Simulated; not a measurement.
From input file to script: Th₂N₃, space group P-3m1.

```yaml
crystal:
  lattice: { a: 3.8855, b: 3.8855, c: 6.1846, alpha: 90.0, beta: 90.0, gamma: 120.0 }
  atoms:
    - { symbol: Th, position: [0.3333333333333, 0.6666666666667, 0.24168] }
    - { symbol: Th, position: [0.6666666666667, 0.3333333333333, 0.75832] }
    - { symbol: "N", position: [0.0, 0.0, 0.0] }
    - { symbol: "N", position: [0.3333333333333, 0.6666666666667, 0.64973] }
    - { symbol: "N", position: [0.6666666666667, 0.3333333333333, 0.35027] }
kpoints:
  mp_grid: { grid: [8, 8, 4] }
hamiltonian:
  xc: pbe
scf:
  occupations: { method: cold }
output:
  write_density: true
  write_potential: true
  volumetric_format: npy
  elf: true
  bader: true
  forces: true
```

The program run on that file:
```console
$ dft run input.yaml --threads 1 --pin off --max-ram 3072MiB --backend cpu --events-out ev --progress --plain --runs-dir out
Engine: dft, aarch64-unknown-linux-gnu
Pseudopotentials: kind: paw
Pseudopotential: Th, paw, valence charge 12, recommended cutoff 420 eV (normal), Th.paw
Pseudopotential: N, paw, valence charge 5, recommended cutoff 420 eV (normal), N.paw
Functional definition: PBE
  parameter kappa = 0.804
  parameter beta = 0.06672455060314922
  exchange = pbe_x(kappa = kappa, mu = beta*pi^2/3)
  correlation = pbe_c(beta = beta)
Crystal: 5 atoms, lattice volume = 80.860 Å³
Basis set: ecut = 420 eV, 1581 PW (Γ), exchange–correlation on 54×54×90 points (8 copies of the dense FFT grid, shifted against one another)
Bands: 25, of which v1, the nominal top of the filled ones, is band 20 counted from 1 (19 counted from 0)
Symmetry: 12 space group operations
Space group: P-3m1 (ITA 164), of the structure as read, at distance tolerance 4.3e-5 Å
k-points: 35 of 256
Non-local potential: Th, projectors of the file, l = 0: 3, l = 1: 2, l = 2: 2, l = 3: 3
Non-local potential: N, projectors of the file, l = 0: 2, l = 1: 2, l = 2: 1
PAW form: soft (Blöchl's): semilocal exchange-correlation on the pseudo side does not see the compensation charge
PAW one-centre angular grid: Th, 590 points (default); XC on 64 Gauss nodes
PAW one-centre angular grid: N, 110 points (default); XC on 64 Gauss nodes
Initial density: superposition of atomic densities (neutral atoms: chi_scale 0, normalization atom), corrected by the library's trained network
Initial wavefunctions: pseudopotential atomic-orbital guess
Functional: x = pbe(κ = 0.804, μ = 0.2195149727645171), c = pbe(β = 0.06672455060314922)
SCF iter   1: F=—  HF=-27625.958398 eV  |F-HF|=—  |Δ(HF+E_count)|=         —  Δρ=8.92e-3  dr2=5.45e-2  ethr=1.77e-3  ⟨swp⟩=4.7  Hψ=3924  notcnv=0
preconditioner: auto → Kerker (q_TF=auto, 2.416 Å⁻¹)  [metal: Δε(μ)=0.037 eV  Ē_g=11.541 eV  σ=0.100 eV  W_gap=0.25  n_scr=22 (ndim 8)  ℏωp=24.4 eV  f_vac=0.003  D(μ)=5.34/eV (n_scr^D=54)]
SCF iter   2: F=—  HF=-27625.951586 eV  |F-HF|=—  |Δ(HF+E_count)|=   6.81e-3  S|Δr|=    0.00e0  Δρ=4.11e-3  dr2=9.28e-3  ethr=1.40e-4  ⟨swp⟩=2.2  Hψ=1570  notcnv=0  defer=7
SCF iter   3: F=—  HF=-27625.951159 eV  |F-HF|=—  |Δ(HF+E_count)|=   4.27e-4  S|Δr|=    0.00e0  Δρ=1.01e-3  dr2=8.71e-4  ethr=2.38e-5  ⟨swp⟩=2.8  Hψ=1384  notcnv=0  defer=7
SCF iter   4: F=—  HF=-27625.951153 eV  |F-HF|=—  |Δ(HF+E_count)|=   6.59e-6  S|Δr|=    0.00e0  Δρ=3.22e-4  dr2=9.47e-5  ethr=2.23e-6  ⟨swp⟩=2.0  Hψ=1166  notcnv=0  defer=7
SCF iter   5: F=—  HF=-27625.951159 eV  |F-HF|=—  |Δ(HF+E_count)|=   6.53e-6  S|Δr|=    0.00e0  Δρ=9.71e-5  dr2=1.62e-5  ethr=2.43e-7  ⟨swp⟩=2.7  Hψ=1468  notcnv=0  defer=17
SCF iter   6: F=—  HF=-27625.951161 eV  |F-HF|=—  |Δ(HF+E_count)|=   1.23e-6  S|Δr|=    0.00e0  Δρ=3.08e-5  dr2=1.83e-6  ethr=4.15e-8  ⟨swp⟩=2.9  Hψ=1476  notcnv=0  defer=20
SCF iter   7: F=—  HF=-27625.951161 eV  |F-HF|=—  |Δ(HF+E_count)|=   4.10e-7  S|Δr|=    0.00e0  Δρ=7.96e-6  dr2=1.10e-7  ethr=4.70e-9  ⟨swp⟩=2.9  Hψ=1588  notcnv=0  defer=21
SCF iter   8: F=-27625.951161 eV  HF=-27625.951161 eV  |F-HF|=2.30e-9  |Δ(HF+E_count)|=   2.85e-8  S|Δr|=    0.00e0  Δρ=2.45e-6  dr2=7.40e-9  ethr=2.56e-10  ⟨swp⟩=16.0  Hψ=6682  notcnv=0
SCF 1 converged in 8 iterations: F = -27625.951161 eV  dr2 = 7.40e-9
  greatest PAW one-centre occupation: 0.979 electrons in one spin orbital (limit 2), on the Th atom at site 1 (counted from 0), in its partial waves of l = 0
SCF converged after 8 iterations
Stability not checked: this state was not tested for a lower state beside it, because cold or Methfessel-Paxton smearing, or corrected tetrahedra, fill the levels in a way that the test cannot read (fill_not_monotonic; see scf.lower_state_search)
Free energy (F): -27625.951161 eV
Harris-Foulkes:  -27625.951161 eV  (|F-HF|=2.30e-9)
Internal energy: -27625.955673 eV  (E = F + TS)
E sigma→0 (E₀):  -27625.952665 eV
Entropy (-TS):   0.004512 eV (0.902 meV/atom)
Fermi energy:    13.108776 eV
--- Per-component energies (eV) ---
  E_band       = 80.988746
  E_kinetic    = 844.437631
  E_local      = -1119.041675  (includes V_loc(G=0)·N_el)
  E_nonlocal   = 456.276771
  E_hartree    = 317.655460
  E_xc         = -960.071224
  E_vxc        = -586.702034  (∫ρ·V_xc dr)
  E_paw        = -24478.261003  (= ΣΔE_a)
  E_vpaw       = -149.293980  (= ΣTr[D̂ρ^β])
  E_aug_tail   = 0.000273  (compensation charges beyond the density's cutoff)
  E_ewald      = -2686.951906
  E_smearing   = 0.004512  (= −TS)
  E_closure    = 0.000000  (closes the sum)
  Σ components = -27625.951161   (vs F -27625.951161, Δ=0.00e0)
--- Forces (eV/Å), atoms counted from 1 ---
  atom   1  Th     0.00000000     0.00000000     0.76640589
  atom   2  Th    -0.00000000    -0.00000000    -0.76640589
  atom   3  N     -0.00000000    -0.00000000     0.00000000
  atom   4  N     -0.00000000     0.00000000    -0.28374284
  atom   5  N      0.00000000    -0.00000000     0.28374284
  max |Σ_I F_I| component: 8.33e-17 eV/Å
--- Band table (eV; the first three rows and the last of 35) ---
  k-point 0: bands = ["-24.1280", "-23.9971", "-4.0008", "-1.9587", "-1.9587", "-1.7119", "-1.7119", "-1.6373", "0.3703", "0.8582", "3.0755", "10.1847", "10.1847", "10.6538", "10.6538", "10.7252", "10.8016", "12.5918", "12.5918", "13.1088", "16.0662", "16.2689", "16.2689", "17.5402", "17.8413"]
  k-point 1: bands = ["-24.1097", "-24.0160", "-3.7822", "-2.2101", "-1.9241", "-1.9241", "-1.7479", "-1.7479", "0.6389", "1.2197", "2.8334", "9.9981", "9.9981", "10.1765", "10.8327", "10.8327", "11.4335", "12.6504", "12.6504", "12.7336", "16.1809", "16.3692", "16.3692", "17.4962", "17.6897"]
  k-point 2: bands = ["-24.0736", "-24.0528", "-3.3166", "-2.9261", "-1.8537", "-1.8537", "-1.8197", "-1.8197", "0.7130", "1.9713", "2.2917", "9.8765", "9.8765", "9.9864", "10.9391", "10.9391", "11.8534", "12.1876", "12.7231", "12.7231", "16.4659", "16.4659", "16.6157", "16.9344", "17.9148"]
  k-point 34: bands = ["-23.9795", "-23.9768", "-4.1645", "-4.0533", "-3.0113", "-2.6200", "-2.0220", "-1.9848", "1.9106", "2.8985", "3.1320", "9.7502", "10.4341", "11.1839", "11.4328", "11.8928", "12.5321", "12.5663", "13.1006", "13.3664", "16.4160", "16.6447", "17.1002", "17.1443", "17.6316"]
--- Bader charges: 5 sites ---
  site symbol  charge [e]  shift [e]
     0     Th      2.3265     0.0009
     1     Th      2.3265     0.0009
     2      N     -1.6081     0.0000
     3      N     -1.5224     0.0009
     4      N     -1.5224     0.0009
  estimated error of the sums over rays = 3.4e-4 e
```

`run_scf.py`
```python
"""Ground state of Th2N3 at the given structure."""

from pathlib import Path
import json

import dft as az
import numpy as np


def main() -> None:
    crystal = (
        az.Lattice.from_parameters(3.8855, 3.8855, 6.1846, alpha=90.0, beta=90.0, gamma=120.0)
        .atom("Th", (1 / 3, 2 / 3, 0.24168))
        .atom("Th", (2 / 3, 1 / 3, 0.75832))
        .atom("N", (0.0, 0.0, 0.0))
        .atom("N", (1 / 3, 2 / 3, 0.64973))
        .atom("N", (2 / 3, 1 / 3, 0.35027))
    )

    # settings of the run
    calculation = (
        crystal.calculation()
        .occupations("cold")
        .functional("PBE")
        .kpoints(8, 8, 4)
        .forces()
        .density()
        .potential()
        .electron_localization_function()
        .output_files(volumetric_format="npy")
        .bader_charges()
    )
    outcome = calculation.run()
    r = outcome.report

    print("%-22s %14.5f eV" % ("F = E - TS", r["free_energy_ev"]))
    print("%-22s %14.5f eV" % ("E", r["internal_energy_ev"]))
    print("%-22s %14.5f eV" % ("Harris-Foulkes", r["harris_foulkes_ev"]))
    print("%-22s %14.5f eV" % ("Fermi level", r["fermi_energy_ev"]))

    if outcome.unlabelled_reasons:
        print("not a label:", outcome.unlabelled_reasons)
    else:
        print(outcome.training_frame().splitlines()[0], "atoms in the frame")

    folder = Path(outcome.write_results("fields"))
    for name in sorted(p.name for p in folder.glob("*.npy")):
        field = np.load(folder / name)
        print(f"{name:16s} {str(field.shape):16s} min {field.min():10.4f}  mean {field.mean():10.4f}  max {field.max():10.4f}")

    charges = outcome.bader_charges()
    for atom in charges.atoms:
        print(f"Bader charge {atom.symbol:2s} {atom.partial_charge_e:+.3f} e")

    keep = ["free_energy_ev", "energy_sigma0_ev", "fermi_energy_ev", "n_iterations", "converged", "magnetization_mub", "n_kpoints"]
    with open("th2n3.json", "w") as handle:
        json.dump({key: r[key] for key in keep}, handle, indent=1)


if __name__ == "__main__":
    main()
```

Running `python run_scf.py` prints:
```text
DeckWarning: basis.ecutwfc = 420 eV, auto-derived from the records' recommended cutoffs: set by Th (normal level)
F = E - TS               -27625.95116 eV
E                        -27625.95567 eV
Harris-Foulkes           -27625.95116 eV
Fermi level                  13.10878 eV
5 atoms in the frame
elf.npy          (27, 27, 45)     min     0.0000  mean     0.3658  max     0.8790
rho.npy          (27, 27, 45)     min     0.0241  mean     0.4823  max     3.6345
v_es.npy         (27, 27, 45)     min   -81.2157  mean     4.8864  max    17.2482
v_tot.npy        (27, 27, 45)     min  -125.3927  mean    -6.6556  max    12.1255
Bader charge Th +2.326 e
Bader charge Th +2.326 e
Bader charge N  -1.608 e
Bader charge N  -1.522 e
Bader charge N  -1.522 e
```
(Warnings from the package without file and line.)

Caveats:
- Total energies depend on the potentials; only differences at equal settings carry meaning. A total without «per atom» is that of the cell as typed.
- The negative TS is no error: cold and Methfessel-Paxton smearing have a generalised entropy.
- For a metal this k-point mesh is coarse: on a finer one energies can move by several to tens of meV an atom and pressures by half a GPa or more, differences at one mesh by less.
- The zero of the levels is a convention of the potentials, so an absolute Fermi energy is no work function.
- Spin-orbit coupling, which matters for elements this heavy, is left out.
- Densities and potentials on the grid are those of the valence electrons, and inside the cores they hang on the potentials used.
- The starting cell is as deposited in a crystallographic database; the results hold for this polymorph, which needn't be the stable one.
- Cost: about 30 core-seconds.

(Lines on the test bed's own set-up are left out of the output.)
